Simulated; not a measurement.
# Compressing SrMoO₃: a fit and a missing row

SrMoO₃, Pm-3m, a = 3.997 Å. The structure is a Materials Project entry; whether it is the stable form wasn't checked. The program: PBE, PAW, 420 eV, Γ-centred 10×10×10 mesh on 5 atoms, Gaussian smearing 0.10 eV; no spin polarisation. Symmetry fixes shape and atoms, so the cell is only scaled; pressure is positive in compression.

| V (Å³/atom) | P (GPa) |
| --- | --- |
| 11.236 | ? |
| 11.619 | 21.36 |
| 12.002 | 13.05 |
| 12.385 | 6.00 |
| 12.768 | 0.02 |
| 13.151 | -5.05 |
| 13.534 | -9.34 |
| 14.045 | -14.06 |

Task: Take V0 = 12.768 Å³/atom, count pressures from its P0 = 0.02 GPa, fit the third-order Birch–Murnaghan form to the other rows, and predict the missing pressure.

Result: With the Eulerian strain f = ½[(V0/V)^(2/3) − 1] and y = (P − P0)/[3f(1 + 2f)^(5/2)], the form is the line y = B0 + 1.5 B0 (B0′ − 4) f. Rows (f, y): 0.03244, 187.4; 0.02105, 186.1; 0.01026, 184.7; -0.00976, 181.9; -0.01905, 180.5; -0.03079, 178.7. Means f = 0.0006917, y = 183.22; Σ(Δf)² = 0.003004, ΣΔfΔy = 0.4153; the slope is their ratio. y = 183.1 + 138.2 f GPa, so B0 = 183.1 GPa and B0′ = 4 + 2 × (138.2)/(3 × 183.1) = 4.50. At V = 11.236, f = 0.04447, y = 189.25 and P = 31.26 GPa. The run gave 31.19 GPa, so the fit is 0.07 GPa too high, a small miss on the scale of the series.

Spin polarisation was left out, and a magnetic state may lie lower.

Symmetry holds off the tilts and polar distortions that many cubic perovskites undergo.

Wall times with 5 atoms in the input, where recorded: PBE single point (7 runs), 4.3 to 7.2 s each; PBE cell relaxation, 19 s. They ran on one thread of Arm Neoverse V2. Launch command: `dft run input.yaml --threads 1 --pin off --max-ram 2560MiB --backend cpu --events-out ev --progress --plain --runs-dir out`. Each time covers all that its run computed. The hosts were shared, and the program was a development build.
